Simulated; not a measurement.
NaLaMgWO6 — ¹³⁹La nuclear quadrupole resonance

Cell: a COD entry whose atoms were relaxed with PBE, the cell held.

```cif
data_NaLaMgWO6
_symmetry_space_group_name_H-M 'C2/m'
_symmetry_Int_Tables_number 12
_cell_length_a 7.8074
_cell_length_b 7.8158
_cell_length_c 7.8977
_cell_angle_alpha 90.000
_cell_angle_beta 90.136
_cell_angle_gamma 90.000
loop_
_atom_site_label
_atom_site_type_symbol
_atom_site_symmetry_multiplicity
_atom_site_Wyckoff_symbol
_atom_site_fract_x
_atom_site_fract_y
_atom_site_fract_z
Na Na 4 h 0.5000 0.7494 0.5000
La La 4 g 0.5000 0.7473 0.0000
Mg Mg 4 i 0.7481 0.0000 0.7451
W W 4 i 0.2480 0.0000 0.7332
O9 O 4 i 0.6959 0.0000 0.4911
O11 O 4 i 0.8056 0.0000 0.0061
O13 O 4 i 0.4903 0.0000 0.8097
O15 O 4 i 0.0099 0.0000 0.7032
O17 O 8 j 0.2518 0.7581 0.7681
```

One atom of each set is listed; the run and its k-mesh use a cell of 20 atoms with edges of 5.52, 5.52, 7.90 Å.

Method: Kohn–Sham DFT, PBE, plane waves and PAW, scalar-relativistic, 420 eV cutoff, Γ-centred 4×4×3 k-points, Fermi–Dirac smearing 0.02 eV.

¹³⁹La: I = 7/2, Q = 206.0 mb (year-2017 value). Static lattice, zero field.

(1) At which frequencies do the ¹³⁹La NQR lines lie?

## Answers

(1) For I = 7/2 and η = 0 the lines are |C_Q|/14 times 1, 2 and 3; η shifts the lowest up most. At large η the states mix, and weaker lines appear at sums of the main ones; lines under 5 % of the strongest are left out.

```json
{"site": "La", "atoms": "2", "V_zz (10²¹ V/m²)": "-14.77", "C_Q (MHz)": "-73.6", "η": "0.40", "line frequencies (MHz)": "7.64, 9.89, 15.5, 17.5"}
```

At this cell the principal stresses reach 5 GPa in size with PBE, which can matter for small gradients. Without spin–orbit coupling (the program notes it for La) the gradients can shift by some per cent, and by up to a factor of two, as the program warns.

Run time: the run behind this (20 atoms in its input) took 57 s of wall time on one thread of AMD EPYC 9R45 (Zen 5). The command was `dft run input.yaml --threads 1 --pin off --max-ram 3072MiB --backend cpu --events-out ev --progress --plain --runs-dir out`. The host was shared, so the time is rough. The program was a development build.
